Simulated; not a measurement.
# Ba3MgTa2O9: a ladder of calculations

Cell of run 1: a structure deposited in the COD, taken as it stands.

Space group P-3m1 (No. 164); a = 5.7738, c = 7.0938 Å, γ = 120.00°.

```
site  Wyckoff  site symmetry       x       y       z
 Ba1       2d            3m.  0.3333  0.6667  0.6650
 Ba3       1a           -3m.  0.0000  0.0000  0.0000
  Mg       1b           -3m.  0.0000  0.0000  0.5000
  Ta       2d            3m.  0.3333  0.6667  0.1776
  O7       3e          .2/m.  0.5000  0.0000  0.0000
 O10       6i            .m.  0.1708  0.3416  0.3251
```

One atom of each set is listed.

Relaxed positions (PBE, cell held):

Ba1 (0.3333, 0.6667, 0.6636)
Ba3 (0.0000, 0.0000, 0.0000)
Mg (0.0000, 0.0000, 0.5000)
Ta (0.3333, 0.6667, 0.1774)
O7 (0.5000, 0.0000, 0.0000)
O10 (0.1711, 0.3422, 0.3257)

All runs are DFT with the program (plane waves and PAW, scalar-relativistic unless spin–orbit coupling is named, Γ-centred meshes, Fermi–Dirac smearing where given) in this cell.

Run 1: PBE, atoms as given; 420 eV, 5×5×4 k-points, smearing 0.02 eV.
Run 2: PBE, atoms relaxed; 420 eV, 5×5×4 k-points, smearing 0.02 eV.
Run 3: r2SCAN, at the relaxed atoms; 500 eV, 5×5×4 k-points, smearing 0.02 eV.
Run 4: PBE, gradients read without the response of the cores, at the relaxed atoms; 420 eV, 5×5×4 k-points, smearing 0.02 eV.

```csv
run,Ba3 V_zz (η),Ta V_zz (η),O10 V_zz (η)
1,-1.29 (0.00),3.73 (0.00),0.43 (0.71)
2,-1.07 (0.00),3.21 (0.00),0.43 (0.65)
3,-1.18 (0.00),3.13 (0.00),0.54 (0.30)
4,?,?,?
```

V_zz in 10²¹ V/m²; 3 of the 6 sets of like atoms are followed.

(1) Estimate the row of run 4.

## Answers

(1) Ba3: -0.96 (0.00); Ta: 2.71 (0.00); O10: 0.45 (0.57). It lies nearest to run 3, from whose tensors on these sites it differs by 0.42 at most (largest principal value of the difference, on Ta). Taken one at a time, the positions of the atoms (as given or relaxed) move the tensors on these sites by up to 0.52 (largest principal value of the change, on Ta), the response of the cores by 0.50 (Ta), the functional (r2SCAN with its higher cutoff) by 0.23 (O10).

Without spin–orbit coupling the gradients at and beside Ta can be off by some per cent, at some sites by more. With these PAW files V_zz is typically within 2 to 3 % of all-electron values, but misses above 10 % occur on Ta. In run 3 the atoms aren't at the calculated equilibrium (largest force 0.29 eV/Å).

Time and hardware: 4 timed runs behind this (inputs of 15 atoms) took 21 to 74 s of wall time each, on one thread of Arm Neoverse V2. Launch command: `dft run input.yaml --threads 1 --pin off --max-ram 2560MiB --backend cpu --events-out ev --progress --plain --runs-dir out`. The hosts were shared with other jobs. The program was a development build.
